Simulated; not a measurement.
**Epitaxial strain in TiAl: moduli and critical thickness**

Theory: DFT r2SCAN, scalar-relativistic, plane waves, PAW. (500 eV cutoff, 18×18×14 k-mesh, Gaussian smearing of 0.10 eV, no spin polarisation)

Reference structure (relaxed):

```xyz
2
Lattice="2.8098 0.0000 0.0000 0.0000 2.8098 0.0000 0.0000 0.0000 4.0658" Properties=species:S:1:pos:R:3 pbc="T T T"
Ti    1.4049    1.4049    2.0329
Al    0.0000    0.0000    0.0000
```

The a-b plane is strained alike in both directions, as on a substrate, while c and the atoms relax within the symmetry that the strain leaves. Stress is positive in compression; energies are free energies at the smearing used, per atom. In a metal the modulus and the response of c depend on the k mesh and the smearing, and in simple metals such as Al they can be off by tens of per cent.

```tsv
strain (%)	c (Å)	σ in plane (GPa)	ΔE (meV/atom)
-4.5	4.2423	9.98	43.83
-3.0	4.1802	6.55	19.22
-1.5	4.1236	3.15	4.78
+0.0	4.0658	0.06	0.00
+1.5	4.0076	-2.67	4.11
+3.0	3.9360	-4.70	15.36
+4.5	3.8584	-6.29	31.76
```

Task: Get the biaxial modulus twice, from the stresses and from the energies of the innermost pair.

Result: From stress: M = −Δσ/Δε = (3.15 − (-2.67)) / 0.030 = 194 GPa. Two in-plane directions each store σε/2, so the energy density is Mε²: M = (mean ΔE)/(V ε²) = 4.45 meV / (16.050 Å³ × 0.015²) × 0.16022 GPa Å³/meV = 197 GPa. The two agree.

Task: How well does Mε², with M from the stresses, predict the outermost points?

Result: 39.3 meV predicted against 43.8 computed at -4.5 %; 39.3 meV predicted against 31.8 computed at +4.5 %. Compression costs more than stretching, the usual sign of bonds that stiffen as they shorten.

Task: How does c respond, and up to what thickness can a film with 1 % or 2 % misfit stay coherent on a thick substrate?

Result: c answers with ε_c = −0.95 ε. In an isotropic solid that ratio is 2ν/(1 − ν), so ν = r/(2 + r) = 0.32. A film of thickness h stores Mε²h per area, 19.4 mJ/m² per nm at 1 %. The Matthews–Blakeslee balance for pure edge misfit dislocations, h = b/(8πf(1 + ν)) × (ln(h/b) + 1), with b taken as the in-plane vector a = 2.81 Å, solved by iteration, gives 2.8 nm at f = 1 % and 0.9 nm at 2 %. This is an isotropic estimate in which the moduli cancel; the real Burgers vector, glide system, anisotropy and slow kinetics can shift it by a factor of a few, mostly upward.

The response of c has a simple geometric reading: as the plane is strained, the interlayer Ti–Al contacts keep almost the same length in every row, while the in-plane Ti–Ti and Al–Al contacts take up nearly all the deformation. This suggests that the unlike-atom bonds, with their Ti d–Al p hybridisation, resist length changes and mainly rotate. The derived ν of 0.32 is therefore better seen as an effective ratio for this layered crystal than as an isotropic material constant.

The stress curve flattens steadily from compression to tension, as expected for an anharmonic interatomic potential. Stretching also takes the slightly elongated fcc-like cell through a metrically cubic shape before +1.5 %, but the alternating Ti and Al layers keep the symmetry tetragonal, so this crossing need not be a separate energy minimum or a phase transition. At 2 % misfit the estimated critical thickness is only a few atomic layers, where surface stress and interface bonding, absent from these bulk cells, could matter as much as the stored elastic energy.

Wall time of the runs with 2 atoms in the input, where recorded: r2SCAN single point, 25 s on one thread of Arm Neoverse V1; r2SCAN cell relaxation (6 runs), 81 s to 1.7 min each on one thread of Arm Neoverse V2. Launch command: `dft run input.yaml --threads 1 --pin off --max-ram 2560MiB --backend cpu --events-out ev --progress --plain --runs-dir out`. Each time covers all that its run computed. The hosts were shared, so the times are rough. The program was a development build.
